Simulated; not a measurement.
**Bands of MnNi3**

```yaml
crystal:
  lattice:
    - [3.59300, 0.00000, 0.00000]
    - [0.00000, 3.59300, 0.00000]
    - [0.00000, 0.00000, 3.59300]
  atoms:
    - { symbol: Mn, position: [0.00000, 0.00000, 0.00000] }
    - { symbol: Ni, position: [0.00000, 0.50000, 0.50000] }
    - { symbol: Ni, position: [0.50000, 0.00000, 0.50000] }
    - { symbol: Ni, position: [0.50000, 0.50000, 0.00000] }
```

Atom numbers follow the list: Mn1, Ni2, Ni3, Ni4.

The geometry is COD entry 1523338, unchecked; take it as a test cell.

The magnetic state is the one reached from the start moments; no search over orders was made, so it needn't be the ground state.

Method: DFT, PBE, all-electron LAPW, scalar-relativistic.

Numerical set-up: a Γ-centred 11×11×11 k mesh, Fermi–Dirac smearing of 0.05 eV, basis error target 1 meV/atom, spin-polarised from start moments Mn1 4, Ni2 1.5, Ni3 1.5, Ni4 1.5 μB, ending with a cell moment of 4.91 μB.

Points in fractions of the reciprocal vectors of this cell: Γ (0, 0, 0), X (0, 0.5, 0), M (0.5, 0.5, 0), R (0.5, 0.5, 0.5). The path joins them by straight lines in the order Γ–X–M–Γ–R–X–R–M; legs that retrace an earlier one aren't tabulated. Energies are in eV from the Fermi level.

Task: Is there a gap?

Result: none: bands cross the Fermi level, a metal.

Task: List the levels between -8 and 6 eV at the symmetry points.

Result: 
Γ spin-up: -4.70 (×2), -4.14, -3.99 (×3), -2.20 (×3), -1.09 (×2), -0.61, -0.46 (×3), -0.24 (×2), 0.11 (×3), 2.42 (×3)
Γ spin-down: -3.88, -3.78 (×2), -3.13 (×3), -1.30 (×3), -0.41 (×2), 0.19, 0.46 (×3), 1.97 (×2), 2.46 (×3), 2.51 (×3)
X spin-up: -5.86, -5.84, -3.85, -3.40, -3.16, -3.10, -2.94 (×2), -2.77 (×2), -1.77, -1.62, -1.39 (×2), -1.30, -1.29 (×2), -1.02, -0.76, -0.70, -0.46, 0.10
X spin-down: -5.84, -5.53, -3.08, -2.71, -2.40, -2.26 (×2), -2.07, -1.87 (×2), -1.21, -1.04, -0.77 (×2), -0.67, -0.26, 0.46, 0.93 (×2), 1.56, 1.87, 2.40
M spin-up: -4.23, -4.01 (×2), -3.85, -2.94 (×2), -2.85, -2.72, -2.66, -2.59 (×2), -2.44, -1.66, -1.49 (×2), -1.47, -1.30, -1.12, -1.05 (×2), 0.87 (×2), 1.43, 1.53
M spin-down: -3.76 (×2), -3.71, -3.36, -2.29, -2.21, -1.99 (×2), -1.80 (×2), -1.70, -1.10, -1.04 (×2), -0.95, -0.71, -0.44, 1.30 (×2), 1.55 (×2), 1.82, 3.31, 3.50
R spin-up: -4.76 (×3), -4.28, -2.29 (×3), -2.26 (×2), -2.14 (×3), -0.61 (×3), -0.21 (×8), -0.18, 5.59 (×3)
R spin-down: -4.01 (×3), -3.85, -1.58 (×3), -1.38 (×3), -1.09 (×2), -0.35, -0.08 (×3), 0.25 (×3), 1.62 (×3), 2.36 (×2)

Cost: the run behind this (4 atoms in its input) took 2.2 min of wall time on one thread of Intel Xeon Platinum 8488C (Sapphire Rapids), with a peak memory of 0.97 GiB. Launch command: `dft run input.yaml --threads 1 --pin off --max-ram 6144MiB --backend cpu --events-out ev --progress --plain --runs-dir out`. The host was shared, and the program was a development build.
